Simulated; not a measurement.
**ZnCu2: course of a relaxation**

All numbers below come from an electronic-structure code, DFT PBE, scalar-relativistic, plane waves, PAW. (420 eV cutoff, 18×18×8 k-mesh, Gaussian smearing of 0.10 eV, no spin polarisation)

What was changed: biaxial strain in the a-b plane, c and atoms relaxed: +1.5 %.

Input:

```yaml
crystal:
  lattice:
    - [2.672463531, 0.0, 0.0]
    - [-1.3362317655, 2.3144213086, 0.0]
    - [0.0, 0.0, 6.2922036869]
  atoms:
    - { symbol: Zn, position: [0.0, 0.0, 0.0] }
    - { symbol: Cu, position: [0.3333333333, 0.6666666667, 0.6623480485] }
    - { symbol: Cu, position: [0.6666666667, 0.3333333333, 0.3376519515] }
basis:
  ecutwfc: 420
kpoints:
  mp_grid: { grid: [18, 18, 8] }
hamiltonian:
  xc: pbe
scf:
  occupations: { method: gaussian, width: 0.1 }
output:
  forces: true
  stress: true
  eigenvalues: true
relax:
  adjacent_minimum: "off"
  f_tol: 0.008
  max_steps: 40
  cell: { stress_tol: 0.05, fix: [a, b, gamma] }
```

F is the free energy. Steps run on the plane waves of an earlier cell, but the last one, and at times one on the way, on a freshly chosen basis, so a repeated geometry can differ a little in energy. The held parts of the cell keep their stress, so P needn't end at zero.

Steps:

| step | F − F(1) (eV) | largest force component (eV/Å) | V (Å³/atom) | P (GPa) |
| --- | --- | --- | --- | --- |
| 1 | 0.0000 | 0.013 | 12.973 | -2.22 |
| 2 | -0.0001 | 0.008 | 12.960 | -2.10 |
| 3 | -0.0002 | 0.001 | 12.943 | -1.95 |
| 4 | -0.0001 | 0.001 | 12.943 | -1.95 |

Relaxed structure:

```yaml
crystal:
  lattice:
    - [2.67246, 0.00000, 0.00000]
    - [-1.33623, 2.31442, 0.00000]
    - [0.00000, 0.00000, 6.27755]
  atoms:
    - { symbol: Zn, position: [0.00000, 0.00000, 0.00000] }
    - { symbol: Cu, position: [0.33333, 0.66667, 0.66263] }
    - { symbol: Cu, position: [0.66667, 0.33333, 0.33737] }
```

It takes space group P-3m1 (No. 164, trigonal). Conventional cell: a = 2.672 Å, b = 2.672 Å, c = 6.278 Å, α = 90.00°, β = 90.00°, γ = 120.00°. Zn (site symmetry -3m) is surrounded by 6 Cu at 2.62 Å and 6 Zn at 2.67 Å. Around Cu (site symmetry 3m) lie 9 Cu at 2.56 to 2.67 Å and 3 Zn at 2.62 Å.

The run converged. The run took roughly 60 core-seconds.